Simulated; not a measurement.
**Structures of Cu$_{2}$Te: which is lowest?**

Plane-wave DFT with scalar-relativistic PAW potentials, cutoff 420 eV, Γ-centred meshes chosen by cell and gap, Gaussian smearing with energies taken to zero width. Every cell was relaxed (cell and atoms) in a run of its own, within the symmetry of its start. Functional: PBEsol.

Relaxed structures (starts from databases or built by putting these elements on another compound's sites):
A. Pn-3m, 6 atoms in the computed cell, a = 5.546 Å; sites (symmetry × multiplicity) Te -43m × 2, Cu .-3m × 4; start: built
B. Fm-3m, 3 atoms in the computed cell, a = 6.051 Å; sites (symmetry × multiplicity) Cu -43m × 8, Te m-3m × 4; start: built

Problem. Rank them by energy. Could pressure change the order?

Solution.
| structure | group | E − E(lowest) (meV/atom) | V (Å³/atom) | gap on mesh (eV) |
| --- | --- | --- | --- | --- |
| B | Fm-3m | 0.0 | 18.46 | 0.00 |
| A | Pn-3m | 289 | 28.44 | 2.01 |

B is lowest, 289 meV/atom under A. The lowest is also the densest of these, so pressure wouldn't bring one of the others in at first order. Other structures may lie lower than all of these, and vibrations aren't counted.

Spin-orbit coupling is left out, which matters for the bands of heavy elements.

Of two timed runs behind this (PBEsol cell relaxation; inputs of 3 to 6 atoms), the shorter took 25 s of wall time and the longer 73 s, on one thread of Arm Neoverse V1. Launch command: `dft run input.yaml --threads 1 --pin off --max-ram 2560MiB --backend cpu --events-out ev --progress --plain --runs-dir out`. The hosts were shared with other jobs. The program was a development build.
